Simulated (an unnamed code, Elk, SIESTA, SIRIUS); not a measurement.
## One calculation of YSb, 4 ways

```xyz
2
Lattice="0.0000 3.0950 3.0950 3.0950 0.0000 3.0950 3.0950 3.0950 0.0000" Properties=species:S:1:pos:R:3 pbc="T T T"
Sb    0.0000    0.0000    0.0000
Y     3.0950    3.0950    3.0950
```

Alike in all runs: task equation of state; functional PBEsol; k mesh 8 × 8 × 8; occupations fermi-dirac, width 0.05 eV; no spin polarisation; no spin-orbit coupling.

```tsv
program and potentials	plane-wave cutoff (eV)	notes	equilibrium volume (Å³/atom)	bulk modulus (GPa)
Elk, all-electron APW+lo, large basis	-	-	28.64	65.7
SIESTA, files PseudoDojo sr-pbesol-0.4.1-standard, DZP (energy shift 0.003 Ry; two zetas on semicore shells)	-	atomic basis	28.66	66.8
unnamed code, all-electron LAPW, scalar-relativistic	-	-	28.63	65.7
SIRIUS, all-electron FP-LAPW, apw+lo standard	-	-	?	?
```

Task: Estimate from the other rows what the run with SIRIUS, all-electron FP-LAPW, apw+lo standard gave.

Result: Equilibrium volume 28.62 Å³/atom; bulk modulus 66.6 GPa. The other rows, which needn't bracket it: equilibrium volume 28.63 to 28.66; bulk modulus 65.7 to 66.8.
